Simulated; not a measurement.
# TiSi (Cmmm): notebook

The runs below take TiSi through single point, equation of state, with PBE.

Program: an electronic-structure code. These are calculated values, not measurements. Logs are shortened: lines on timing, memory, paths and dates and some standing lists are left out, and cuts for length are marked.

**1. The crystal as given**

Symmetry: Cmmm, No. 65, orthorhombic system. Conventional cell: a = 3.632 Å, b = 4.235 Å, c = 3.804 Å, α = 90.00°, β = 90.00°, γ = 90.00°. Ti (site symmetry mmm) is surrounded by 8 Si at 2.63 to 2.85 Å and 4 Ti at 2.79 Å. Si (site symmetry mmm) is surrounded by 8 Ti at 2.63 to 2.85 Å and 4 Si at 2.79 Å.

The cell comes from a database or a generator and needn't be the stable form of this composition.

**2. Single point, PBE, 13.75 Å³/atom (volume scaled by 0.94)**

File input.yaml:

```yaml
crystal:
  lattice:
    - [1.7791027398, -2.0743950539, 0.0]
    - [1.7791027398, 2.0743950539, 0.0]
    - [0.0, 0.0, 3.7262809049]
  atoms:
    - { symbol: Ti, position: [0.5, 0.5, 0.0] }
    - { symbol: Si, position: [0.0, 0.0, 0.5] }
hamiltonian:
  xc: pbe
  pseudopotentials: { kind: nc, source: spms }
kpoints:
  mp_grid: { grid: [10, 10, 7] }
scf:
  occupations: { method: fermi_dirac, width: 0.05 }
output:
  forces: true
  stress: true
  eigenvalues: true
```

Potentials or basis: SPMS NC.

The run is started by

```
$ dft run input.yaml --threads 2 --pin off --max-ram 5632MiB --backend cpu --events-out ev --progress --plain --runs-dir out
```

The log of the run:

```text
Warning: RAYON_NUM_THREADS=2 ignored (pool sized by the plan → 2); use --threads N
Engine: dft, aarch64-unknown-linux-gnu
Pseudopotentials: kind: nc
Pseudopotential: Ti, nc, valence charge 12, recommended cutoff 707.4960423956879 eV (normal), Ti.nc.paw
Pseudopotential: Si, nc, valence charge 4, recommended cutoff 408.17079368981996 eV (normal), Si.nc.paw
Functional definition: PBE
  parameter kappa = 0.804
  parameter beta = 0.06672455060314922
  exchange = pbe_x(kappa = kappa, mu = beta*pi^2/3)
  correlation = pbe_c(beta = beta)
Crystal: 2 atoms, lattice volume = 27.504 Å³
Basis set: ecut = 707.4960423956879 eV, 1147 PW (Γ), exchange–correlation on 48×48×72 points (8 copies of the dense FFT grid, shifted against one another)
Bands: 12, of which v1, the nominal top of the filled ones, is band 8 counted from 1 (7 counted from 0)
Symmetry: 8 space group operations
Space group: Cmmm (ITA 65), of the structure as read, at distance tolerance 3.0e-5 Å
k-points: 124 of 700
Non-local potential: Ti, projectors of the file, l = 0: 2, l = 1: 2, l = 2: 2
Non-local potential: Si, projectors of the file, l = 0: 2, l = 1: 2, l = 2: 2
Initial density: superposition of atomic densities (chi_scale 0.1, normalization cell, long waves kept (reshape's long-wave potential 0.00 eV rms))
Initial wavefunctions: pseudopotential atomic-orbital guess
Functional: x = pbe(κ = 0.804, μ = 0.2195149727645171), c = pbe(β = 0.06672455060314922)
SCF iter   1: F=—  HF=-1712.229252 eV  |F-HF|=—  |Δ(HF+E_count)|=         —  Δρ=4.98e-2  dr2=6.25e-1  ethr=3.10e-3  ⟨swp⟩=5.1  Hψ=7914  notcnv=0
preconditioner: auto → none  [metal: Δε(μ)=0.025 eV  Ē_g=6.504 eV  σ=0.050 eV  W_gap=0.13  n_scr=6 (ndim 8)  ℏωp=20.0 eV  f_vac=0.000  D(μ)=1.23/eV (n_scr^D=6)  sad-step TF]
SCF iter   2: F=—  HF=-1712.106612 eV  |F-HF|=—  |Δ(HF+E_count)|=   1.23e-1  Δρ=2.83e-2  dr2=2.31e-1  ethr=3.10e-3  ⟨swp⟩=1.0  Hψ=2480  notcnv=0
SCF iter   3: F=—  HF=-1712.032320 eV  |F-HF|=—  |Δ(HF+E_count)|=   7.43e-2  Δρ=2.67e-3  dr2=1.38e-3  ethr=1.44e-3  ⟨swp⟩=2.0  Hψ=2488  notcnv=0
SCF iter   4: F=—  HF=-1712.033424 eV  |F-HF|=—  |Δ(HF+E_count)|=   1.10e-3  Δρ=3.46e-3  dr2=5.40e-3  ethr=8.64e-6  ⟨swp⟩=2.1  Hψ=3057  notcnv=0
SCF iter   5: F=—  HF=-1712.032306 eV  |F-HF|=—  |Δ(HF+E_count)|=   1.12e-3  Δρ=3.04e-4  dr2=1.77e-5  ethr=8.64e-6  ⟨swp⟩=2.8  Hψ=2672  notcnv=0
SCF iter   6: F=—  HF=-1712.032298 eV  |F-HF|=—  |Δ(HF+E_count)|=   7.82e-6  Δρ=3.64e-5  dr2=1.94e-7  ethr=1.11e-7  ⟨swp⟩=2.6  Hψ=2539  notcnv=0
SCF iter   7: F=-1712.032298 eV  HF=-1712.032298 eV  |F-HF|=6.21e-11  |Δ(HF+E_count)|=   1.77e-8  Δρ=5.37e-6  dr2=2.59e-9  ethr=6.25e-10  ⟨swp⟩=5.6  Hψ=7115  notcnv=0
SCF 1 converged in 7 iterations: F = -1712.032298 eV  dr2 = 2.59e-9
SCF converged after 7 iterations
Free energy (F): -1712.032298 eV
Harris-Foulkes:  -1712.032298 eV  (|F-HF|=6.21e-11)
Internal energy: -1712.023344 eV  (E = F + TS)
E sigma→0 (E₀):  -1712.027821 eV
Entropy (-TS):   -0.008954 eV (-4.477 meV/atom)
Fermi energy:    14.440247 eV
--- Per-component energies (eV) ---
  E_band       = -111.193544
  E_kinetic    = 648.091628
  E_local      = -1078.591698  (includes V_loc(G=0)·N_el)
  E_nonlocal   = -134.603154
  E_hartree    = 381.797293
  E_xc         = -277.640610
  E_vxc        = -309.685409  (∫ρ·V_xc dr)
  E_ewald      = -1251.076803
  E_smearing   = -0.008954  (= −TS)
  E_closure    = 0.000000  (closes the sum)
  Σ components = -1712.032298   (vs F -1712.032298, Δ=0.00e0)
--- Forces (eV/Å), atoms counted from 1 ---
  atom   1  Ti     0.00000000     0.00000000     0.00000000
  atom   2  Si     0.00000000     0.00000000     0.00000000
  max |Σ_I F_I| component: 0.00e0 eV/Å
--- Stress (GPa, compression-positive) ---
        9.554086       0.000000       0.000000
        0.000000       7.784394       0.000000
        0.000000       0.000000      11.446797
  P = ⅓ Tr σ = 9.5951 GPa (95.951 kbar)
--- Band table (eV; the first three rows and the last of 124) ---
  k-point 0: bands = ["-42.1373", "-18.5423", "-18.0769", "-17.9502", "2.3878", "11.9107", "12.8283", "13.2406", "16.2482", "16.9868", "17.6058", "20.0322"]
  k-point 1: bands = ["-42.1368", "-18.5531", "-18.0764", "-17.9498", "2.5937", "10.7228", "13.2991", "13.6915", "15.9676", "16.8220", "17.6229", "20.6054"]
  k-point 2: bands = ["-42.1358", "-18.5774", "-18.0754", "-17.9490", "3.1422", "9.1444", "13.4378", "14.5354", "15.4881", "16.5145", "17.6604", "21.9073"]
  k-point 123: bands = ["-41.9646", "-18.6134", "-18.5234", "-18.4101", "9.3778", "10.1496", "10.9617", "11.8970", "16.1551", "16.8573", "17.8701", "18.9281"]
```

Run time: 2.3 s. Hardware: 2 threads of Arm Neoverse V1, shared host; peak memory 0.31 GiB.

What came out:

| Quantity | Value |
| --- | --- |
| Free energy | -1712.0323 eV |
| Pressure | 9.6 GPa |
| Band gap on the k mesh | none (metal or under the smearing width) |

**3. Single point, PBE, 14.04 Å³/atom (volume scaled by 0.96)**

input.yaml: that of step 2 with these lines changed.

```diff
@@ -2,5 +2,5 @@
   lattice:
-    - [1.7791027398, -2.0743950539, 0.0]
-    - [1.7791027398, 2.0743950539, 0.0]
-    - [0.0, 0.0, 3.7262809049]
+    - [1.7916320451, -2.0890039511, 0.0]
+    - [1.7916320451, 2.0890039511, 0.0]
+    - [0.0, 0.0, 3.7525231843]
   atoms:
```

Potentials or basis: SPMS NC.

The run is started by

```
$ dft run input.yaml --threads 2 --pin off --max-ram 5632MiB --backend cpu --events-out ev --progress --plain --runs-dir out
```

It took 2.3 s on 2 threads of Arm Neoverse V1, shared host; peak memory 0.31 GiB.

It converged, with:

```
Free energy            : -1712.0609 eV
Pressure               : 6.1 GPa
Band gap on the k mesh : none (metal or under the smearing width)
```

**4. Single point, PBE, 14.34 Å³/atom (volume scaled by 0.98)**

input.yaml: that of step 3 with these lines changed.

```diff
@@ -2,5 +2,5 @@
   lattice:
-    - [1.7916320451, -2.0890039511, 0.0]
-    - [1.7916320451, 2.0890039511, 0.0]
-    - [0.0, 0.0, 3.7525231843]
+    - [1.8039885186, -2.1034113302, 0.0]
+    - [1.8039885186, 2.1034113302, 0.0]
+    - [0.0, 0.0, 3.7784034724]
   atoms:
@@ -19 +19,5 @@
   eigenvalues: true
+  write_density: true
+  write_potential: true
+  elf: true
+  volumetric_format: npy
```

The run is started by

```
$ dft run input.yaml --threads 2 --pin off --max-ram 5632MiB --backend cpu --events-out ev --progress --plain --runs-dir out
```

Run time: 3.6 s. Hardware: 2 threads of Arm Neoverse V1, shared host; peak memory 0.32 GiB.

It converged, with:

* Free energy: -1712.0772 eV
* Pressure: 2.9 GPa
* Band gap on the k mesh: none (metal or under the smearing width)

**5. Single point, PBE, 14.63 Å³/atom**

File input.yaml:

```yaml
crystal:
  lattice:
    - [1.816178, -2.117624, 0.0]
    - [1.816178, 2.117624, 0.0]
    - [0.0, 0.0, 3.803934]
  atoms:
    - { symbol: Ti, position: [0.5, 0.5, 0.0] }
    - { symbol: Si, position: [0.0, 0.0, 0.5] }
hamiltonian:
  xc: pbe
  pseudopotentials: { kind: nc, source: spms }
kpoints:
  mp_grid: { grid: [10, 10, 7] }
scf:
  occupations: { method: fermi_dirac, width: 0.05 }
output:
  forces: true
  stress: true
  eigenvalues: true
```

The run is started by

```
$ dft run input.yaml --threads 2 --pin off --max-ram 5632MiB --backend cpu --events-out ev --progress --plain --runs-dir out
```

Run time: 2.5 s. Hardware: 2 threads of Arm Neoverse V1, shared host; peak memory 0.32 GiB.

The run converged. Its results:

| Quantity | Value |
| --- | --- |
| Free energy | -1712.0825 eV |
| Pressure | 0.0 GPa |
| Band gap on the k mesh | none (metal or under the smearing width) |

**6. Single point, PBE, 14.92 Å³/atom (volume scaled by 1.02)**

input.yaml: that of step 5 with these lines changed.

```diff
@@ -2,5 +2,5 @@
   lattice:
-    - [1.816178, -2.117624, 0.0]
-    - [1.816178, 2.117624, 0.0]
-    - [0.0, 0.0, 3.803934]
+    - [1.8282060194, -2.1316484087, 0.0]
+    - [1.8282060194, 2.1316484087, 0.0]
+    - [0.0, 0.0, 3.8291263501]
   atoms:
```

Potentials or basis: SPMS NC.

The run is started by

```
$ dft run input.yaml --threads 2 --pin off --max-ram 5632MiB --backend cpu --events-out ev --progress --plain --runs-dir out
```

Wall time 2.7 s (2 threads of Arm Neoverse V1, shared host); peak memory 0.32 GiB.

It converged, with:

```
Free energy            : -1712.0778 eV
Pressure               : -2.6 GPa
Band gap on the k mesh : none (metal or under the smearing width)
```

**7. Single point, PBE, 15.22 Å³/atom (volume scaled by 1.04)**

input.yaml: that of step 6 with these lines changed.

```diff
@@ -2,5 +2,5 @@
   lattice:
-    - [1.8282060194, -2.1316484087, 0.0]
-    - [1.8282060194, 2.1316484087, 0.0]
-    - [0.0, 0.0, 3.8291263501]
+    - [1.8400778197, -2.1454906694, 0.0]
+    - [1.8400778197, 2.1454906694, 0.0]
+    - [0.0, 0.0, 3.8539915036]
   atoms:
```

The run is started by

```
$ dft run input.yaml --threads 2 --pin off --max-ram 5632MiB --backend cpu --events-out ev --progress --plain --runs-dir out
```

Wall time 2.8 s (2 threads of Arm Neoverse V1, shared host); peak memory 0.32 GiB.

The run converged. Its results:

| Quantity | Value |
| --- | --- |
| Free energy | -1712.0640 eV |
| Pressure | -4.9 GPa |
| Band gap on the k mesh | none (metal or under the smearing width) |

**8. Single point, PBE, 15.51 Å³/atom (volume scaled by 1.06)**

input.yaml: that of step 7 with these lines changed.

```diff
@@ -2,5 +2,5 @@
   lattice:
-    - [1.8400778197, -2.1454906694, 0.0]
-    - [1.8400778197, 2.1454906694, 0.0]
-    - [0.0, 0.0, 3.8539915036]
+    - [1.8517983766, -2.1591565835, 0.0]
+    - [1.8517983766, 2.1591565835, 0.0]
+    - [0.0, 0.0, 3.878539882]
   atoms:
@@ -19 +19,5 @@
   eigenvalues: true
+  write_density: true
+  write_potential: true
+  elf: true
+  volumetric_format: npy
```

The run is started by

```
$ dft run input.yaml --threads 2 --pin off --max-ram 5632MiB --backend cpu --events-out ev --progress --plain --runs-dir out
```

Run time: 4 s. Hardware: 2 threads of Arm Neoverse V1, shared host; peak memory 0.33 GiB.

The run converged. Its results:

* Free energy: -1712.0420 eV
* Pressure: -7.1 GPa
* Band gap on the k mesh: none (metal or under the smearing width)

**9. Equation of state, PBE**

Potentials or basis: SPMS NC.

This step only gathers the single runs of the series.

Results:

- Equilibrium volume: 14.63 Å³/atom
- Bulk modulus at fixed shape and positions: 137 GPa
- Pressure derivative of the bulk modulus: 4.0

Energy against volume, from the lowest point:
```
volume (Å³/atom)  energy (meV/atom)
          13.752              25.12
          14.045              10.84
          14.337               2.65
          14.630               0.00
          14.922               2.38
          15.215               9.28
          15.508              20.28
```

Caveat: the cell was scaled at fixed shape and fractional positions, which overstates the stiffness of a crystal with free parameters, most of all of layers and chains.
